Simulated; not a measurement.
ThH2:

```
CELL_PARAMETERS angstrom
-2.05000 2.05000 2.51500
2.05000 -2.05000 2.51500
2.05000 2.05000 -2.51500
ATOMIC_POSITIONS crystal
Th 0.00000 0.00000 0.00000
H 0.25000 0.75000 0.50000
H 0.75000 0.25000 0.50000
```

Base run:

```yaml
Program: an electronic-structure code
Functional: RPBE
Potentials_or_basis: built-in PAW
Cutoff: "420 eV (not typed: the program's choice for these potentials)"
k_mesh: 9 × 9 × 9
Occupations: fermi-dirac, width 0.05 eV
Spin: no spin polarisation
```

Its results: band gap on the k mesh none (metal or under the smearing width); pressure -1.9 GPa.

**Question.** After a change of settings the same cell gave: band gap on the k mesh none (metal or under the smearing width); pressure -6.0 GPa. Which change was it?
A. functional from RPBE to r2SCAN; cutoff from 420 eV (not typed: the program's choice for these potentials) to 500 eV (not typed: the program's choice for these potentials)
B. functional from RPBE to revPBE
C. functional from RPBE to LDA
D. functional from RPBE to PBEsol

**Answer.** D.

PBEsol binds more tightly than RPBE, so the same cell stands under less pressure.

Caveats: spin-orbit coupling is left out, which moves the levels of the heavy elements; the PAW data sets come from PBE, with cores solved anew for the run's functional, which leaves a small shift of forces and pressure.

Runs at the PBE level aren't shown here.

Run times: 6 timed runs behind this (inputs of 3 atoms) took 2.4 to 6 s of wall time each (median 2.9 s), on 2 threads of Arm Neoverse V1. For example: LDA band structure, 2.4 s; PBEsol band structure, 2.5 s; revPBE band structure, 2.6 s; RPBE band structure, 3.2 s; r2SCAN band structure, 6 s. This isn't a like-for-like benchmark. The hosts were shared, so the times are rough. The program was a development build.
